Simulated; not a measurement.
**Deforming YMg**

```yaml
crystal:
  lattice:
    - [3.80858, 0.00000, 0.00000]
    - [0.00000, 3.80858, 0.00000]
    - [0.00000, 0.00000, 3.80858]
  atoms:
    - { symbol: Y, position: [0.00000, 0.00000, 0.00000] }
    - { symbol: Mg, position: [0.50000, 0.50000, 0.50000] }
```

Atoms are numbered in the order listed.

The conventional cell has a = 3.809 Å, b = 3.809 Å, c = 3.809 Å, α = 90.00°, β = 90.00°, γ = 90.00°. Around Y (atom 1) lie 8 Mg at 3.30 Å. Mg (atom 2) is surrounded by 8 Y at 3.30 Å.

The cell is the one relaxed in the Materials Project (mp-615), not relaxed further here; entries there can be hypothetical.

Spin polarisation is left out, and whether a magnetic state lies lower isn't shown here.

These are results of DFT, r2SCAN, all-electron LAPW, scalar-relativistic, not measurements.

Numerical set-up: a Γ-centred 9×9×9 k mesh, Fermi–Dirac smearing of 0.08 eV, basis error target 0.25 meV/atom, no spin polarisation.

The unchanged cell is at 0.21 GPa.

In a metal, stresses and small energies carry noise from the k mesh.

x, y and z are the Cartesian axes of the cell as listed; fractional coordinates follow a strain, and an engineering shear is twice the off-diagonal strain component.

Q: With this change (z strained by -3 % at fixed volume), what becomes of the energy and stress?

A: Energy change +3 meV/atom; stress change (xx, yy, zz, yz, xz, xy) -0.40, -0.40, 0.80, 0.00, 0.00, 0.00 GPa, compression positive.

Q: With this change (z strained by +3 % at fixed volume), what becomes of the energy and stress?

A: Energy change +2 meV/atom; stress change (xx, yy, zz, yz, xz, xy) 0.29, 0.29, -0.58, 0.00, 0.00, 0.00 GPa, compression positive.

Q: With this change (atom 2 (Mg) moved by (0.0354, 0.0354, 0.0000) Å), what becomes of the energy and stress and forces?

A: Energy change +2 meV/atom; stress change (xx, yy, zz, yz, xz, xy) 0.02, 0.02, 0.04, 0.00, 0.00, 0.03 GPa, compression positive; change of the force on Mg2 (-0.132, -0.132, 0.000) eV/Å.

Q: What force constant does this one finite step give for Mg2 along its displacement (all its periodic images move with it)?

A: k = −ΔF·u/|u|² = 3.73 eV/Å², so the force pulls the atom back.

Cost: 4 timed runs behind this (inputs of 2 atoms) took 9 to 18 s of wall time each, on one thread of Arm Neoverse V2 (where recorded). Some hosts were shared, and the program was a development build.
